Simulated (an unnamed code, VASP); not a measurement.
One calculation of SnSe, two programs

The input INCAR:

```
  PREC = Accurate
  ENCUT = 600
  EDIFF = 1E-6
  ISMEAR = -1
  SIGMA = 0.05
  LREAL = False
  LASPH = True
  NELM = 100
  ALGO = Normal
  ISIF = 3
  LWAVE = False
  LCHARG = False
  GGA = RP
  IVDW = 12
  IBRION = 2
  NSW = 80
  EDIFFG = -0.02
```

File KPOINTS:

```
regular mesh
0
Gamma
  8 8 8
```

Contents of POSCAR:

```
SnSe
1.0
    0.0000000000      3.0100000000      3.0100000000
    3.0100000000      0.0000000000      3.0100000000
    3.0100000000      3.0100000000      0.0000000000
Sn Se
1 1
Direct
    0.0000000000      0.0000000000      0.0000000000
    0.5000000000      0.5000000000      0.5000000000
```

input.yaml

```yaml
crystal:
  lattice:
    - [0.0, 3.01, 3.01]
    - [3.01, 0.0, 3.01]
    - [3.01, 3.01, 0.0]
  atoms:
    - { symbol: Sn, position: [0.0, 0.0, 0.0] }
    - { symbol: Se, position: [0.5, 0.5, 0.5] }
kpoints:
  mp_grid: { grid: [8, 8, 8] }
scf:
  occupations: { method: fermi_dirac, width: 0.05 }
hamiltonian:
  xc: rpbe
  dispersion: d3bj
  pseudopotentials: { kind: all_electron, lapw: { basis_error: 0.001 } }
output:
  forces: true
  stress: true
relax:
  f_tol: 0.02
  max_steps: 60
  cell: {}
```

Measurements of this composition are mostly on another form, of space group No. 62.

Alike in both runs: task relaxation of cell and atoms; functional RPBE; dispersion D3(BJ); k mesh 8 × 8 × 8; occupations fermi-dirac, width 0.05 eV; no spin polarisation.

|  | VASP | unnamed code |
| --- | --- | --- |
| version | VASP 6.6.1 | unnamed code |
| potentials or method | VASP PAW PBE potentials, release 64 (Sn_d, Se) | all-electron LAPW, scalar-relativistic |
| plane-wave cutoff (eV) | 600 | see its input |

```csv
,VASP,unnamed code,unnamed code less VASP
relaxed volume (Å³/atom),22.31,22.28,-0.027
relaxed cell length with the largest relative difference (Å),3.981,3.979,-0.0016
energy change over the relaxation (meV/atom),-200,-202,-1.5
```

The unnamed code ran all-electron here, so the differences hold the error of VASP's frozen core and of both bases.

Caveats: the volume moved by over 15 %; the volume moved by -18 % from the deposited cell, more than functionals usually miss; the PAW data sets were made with another functional, which shifts forces and pressure a little (VASP). A k mesh can miss the band edges.

How long it took:

- unnamed code: 29 s of wall time on 1 thread of an Arm Neoverse V1, started by `dft run input.yaml --threads 1 --pin off --max-ram 3072MiB --backend cpu --events-out ev --progress --plain --runs-dir out`.

Each run was timed once on a host shared with other jobs, which can slow it. The unnamed code's time covers its whole relaxation, of 6 steps. The unnamed code was a development build. These times show the scale of the cost.
